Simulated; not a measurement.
TaF3, 4 atoms in the cell. The structure is cubic, space group Pm-3m (No. 221). The conventional cell has a = 3.901 Å, b = 3.901 Å, c = 3.901 Å, α = 90.00°, β = 90.00°, γ = 90.00°. Ta (site symmetry m-3m) is surrounded by 6 F at 1.95 Å. Around F (site symmetry 4/mmm) lie 2 Ta at 1.95 Å. 

- Program: an electronic-structure code
- Task: relaxation of cell and atoms
- Functional: PBE
- Dispersion: D4
- Potentials or basis: built-in PAW
- Cutoff: 420 eV (not typed: the program's choice for these potentials)
- k mesh: 7 × 7 × 7
- Occupations: fermi-dirac, width 0.05 eV
- Spin: no spin polarisation

Potentials or basis: built-in PAW.

The run is started by

```console
$ dft run input.yaml --threads 2 --pin off --max-ram 5632MiB --backend cpu --events-out ev --progress --plain --runs-dir out
```

Hardware: 2 threads of Arm Neoverse V1 (shared host).

Estimate the wall time of this run.

It took 14 s on 2 threads of Arm Neoverse V1, with other jobs on the host, peak memory 0.33 GiB. Counts: scf iterations 64, plane waves 1357, k points 20, bands 21, ion steps 10.
